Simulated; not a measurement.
Input and command of a calculation (plane waves; scalar-relativistic PAW potentials unless the input names others):

```yaml
crystal:
  lattice:
    - [0.0, 1.26393926, 1.26393926]
    - [1.26393926, 0.0, 1.26393926]
    - [1.26393926, 1.26393926, 0.0]
  atoms:
    - { symbol: B, position: [0.0, 0.0, 0.0] }
    - { symbol: As, position: [0.7681290643, 0.7681290643, 0.7681290643] }
basis:
  ecutwfc: 420
kpoints:
  mp_grid: { grid: [12, 12, 12] }
hamiltonian:
  xc: pbe
scf:
  occupations: { method: gaussian, width: 0.05 }
  max_iter: 50
output:
  forces: true
  eigenvalues: true
  stress: true
```

```bash
dft run input.yaml --threads 1 --pin off --max-ram 2560MiB --backend cpu --events-out ev --progress --plain --runs-dir out
```

Abridged log:
```
Pseudopotentials: kind: paw
Pseudopotential: B, paw, valence charge 3, recommended cutoff 420 eV (normal)
Pseudopotential: As, paw, valence charge 15, recommended cutoff 420 eV (normal)
Functional definition: PBE
Crystal: 2 atoms, lattice volume = 4.038 Å³
Basis set: ecut = 420 eV, 65 PW (Γ), exchange–correlation on 24×24×24 points (8 copies of the dense FFT grid, shifted against one another)
Bands: 13, of which v1, the nominal top of the filled ones, is band 9 counted from 1 (8 counted from 0)
Symmetry: 6 space group operations
Space group: R3m (ITA 160), of the structure as read, at distance tolerance 1.6e-5 Å
k-points: 189 of 1728 (time reversal used)
Initial density: superposition of atomic densities (neutral atoms: chi_scale 0, normalization atom), corrected by the library's trained network
Initial wavefunctions: pseudopotential atomic-orbital guess
Functional: x = pbe(κ = 0.804, μ = 0.21951497), c = pbe(β = 0.06672455)
SCF iter   1: F=—  HF=-4960.140411 eV  |F-HF|=—  |Δ(HF+E_count)|=         —  Δρ=3.47e0  dr2=2.03e2  ethr=1.77e-3  ⟨swp⟩=13.0  Hψ=28701  notcnv=0  defer=1
SCF iter   2: F=—  HF=-4857.219208 eV  |F-HF|=—  |Δ(HF+E_count)|=    1.03e2  Δρ=1.40e0  dr2=2.78e1  ethr=1.77e-3  ⟨swp⟩=10.6  Hψ=14374  notcnv=0  defer=75
SCF iter   3: F=—  HF=-4859.759072 eV  |F-HF|=—  |Δ(HF+E_count)|=    2.54e0  Δρ=2.35e-1  dr2=4.23e-1  ethr=1.77e-3  ⟨swp⟩=8.8  Hψ=12157  notcnv=0  defer=43
SCF iter   4: F=—  HF=-4860.342246 eV  |F-HF|=—  |Δ(HF+E_count)|=   5.83e-1  Δρ=9.48e-2  dr2=9.40e-2  ethr=1.77e-3  ⟨swp⟩=6.9  Hψ=7755  notcnv=0  defer=24
SCF iter   5: F=—  HF=-4860.410015 eV  |F-HF|=—  |Δ(HF+E_count)|=   6.78e-2  Δρ=4.72e-2  dr2=2.77e-2  ethr=5.22e-4  ⟨swp⟩=4.1  Hψ=5958  notcnv=0  defer=20
SCF iter   6: F=—  HF=-4860.422554 eV  |F-HF|=—  |Δ(HF+E_count)|=   1.25e-2  Δρ=1.41e-2  dr2=2.53e-3  ethr=1.54e-4  ⟨swp⟩=4.4  Hψ=4780  notcnv=0  defer=20
SCF iter   7: F=—  HF=-4860.423571 eV  |F-HF|=—  |Δ(HF+E_count)|=   1.02e-3  Δρ=1.87e-3  dr2=5.58e-5  ethr=1.40e-5  ⟨swp⟩=3.1  Hψ=4631  notcnv=0  defer=20
SCF iter   8: F=—  HF=-4860.423633 eV  |F-HF|=—  |Δ(HF+E_count)|=   6.17e-5  Δρ=2.05e-4  dr2=5.63e-7  ethr=3.10e-7  ⟨swp⟩=3.2  Hψ=5216  notcnv=0  defer=20
SCF iter   9: F=-4860.423633 eV  HF=-4860.423633 eV  |F-HF|=5.65e-9  |Δ(HF+E_count)|=   4.59e-7  Δρ=3.38e-5  dr2=1.32e-8  ethr=5.56e-10  ⟨swp⟩=13.4  Hψ=24537  notcnv=0
SCF 1 converged in 9 iterations: F = -4860.423633 eV  dr2 = 1.32e-8
SCF converged after 9 iterations
Free energy (F): -4860.423633 eV
Harris-Foulkes:  -4860.423633 eV  (|F-HF|=5.65e-9)
Internal energy: -4860.423223 eV  (E = F + TS)
E sigma→0 (E₀):  -4860.423428 eV
Entropy (-TS):   -0.000410 eV (-0.205 meV/atom)
Fermi energy:    86.409490 eV
--- Forces (eV/Å), atoms counted from 1 ---
  atom   1  B     18.75643533    18.75643533    18.75643533
  atom   2  As   -18.75658477   -18.75658477   -18.75658477
--- Stress (GPa, compression-positive) ---
    10002.709765     746.898073     746.898073
      746.898073   10002.709765     746.898073
      746.898073     746.898073   10002.709765
  P = ⅓ Tr σ = 10002.7098 GPa (100027.098 kbar)
```

Q: The run was meant for a cell not far from equilibrium. What is wrong with this input?

A: The fault is a lattice far too small (lattice vectors times 0.529). Setting it back cures it. The run converged all the same, with an energy at zero smearing 75.7 eV/atom above the reference's, pressure 10002.71 GPa, largest force 32.487 eV/Å, no gap on the mesh, so convergence alone doesn't show that an input is right. A reference run of the cell with lattice vectors 0.0000 2.3885 2.3885; 2.3885 0.0000 2.3885; 2.3885 2.3885 0.0000 Å and the atoms in their places converged with pressure 4.61 GPa, largest force 3.129 eV/Å, gap on the mesh 0.39 eV.

Time: 9.4 s on 1 thread of AMD EPYC (Zen 3), with other jobs on the host, peak memory 0.29 GiB.